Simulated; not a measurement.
**MnSe: the effect of functional**

MnSe:

```
CELL_PARAMETERS angstrom
0.00000 2.67847 2.67847
2.67847 0.00000 2.67847
2.67847 2.67847 0.00000
ATOMIC_POSITIONS crystal
Se 0.50000 0.50000 0.50000
Mn 0.00000 0.00000 0.00000
```

The cell is a database's computed one.

The cell isn't the ideal one: volume scaled by 0.94.

Alike in all runs:

* Program: an electronic-structure code
* Task: single point
* Potentials or basis: all-electron LAPW, scalar-relativistic
* Basis error allowed: 0.001 eV/atom
* k mesh: 8 × 8 × 8
* Occupations: fermi-dirac, width 0.05 eV
* Spin: collinear spin, ferromagnetic start
* Starting moments: [0.0, 4.0] μB

```tsv
functional	cutoff	pressure (GPa)	moment (μB)
LDA	245 eV (chosen from the basis error)	?	?
PBEsol	244 eV (chosen from the basis error)	-2.8	4.63
r2SCAN	244 eV (chosen from the basis error)	4.7	4.95
```

What does the run with functional LDA give?

Pressure -6.5 GPa; moment 4.54 μB.

Caveats: a cell with one magnetic atom can't hold antiferromagnetic order, which such compounds often take.

Wall time of the runs with 2 atoms in the input: LDA single point, 8.8 s; PBEsol single point, 9.5 s; r2SCAN single point, 23 s. They ran on 2 threads of Intel Xeon Platinum 8259CL (Skylake/Cascade Lake). This isn't a like-for-like benchmark. The hosts were shared, and the program was a development build.
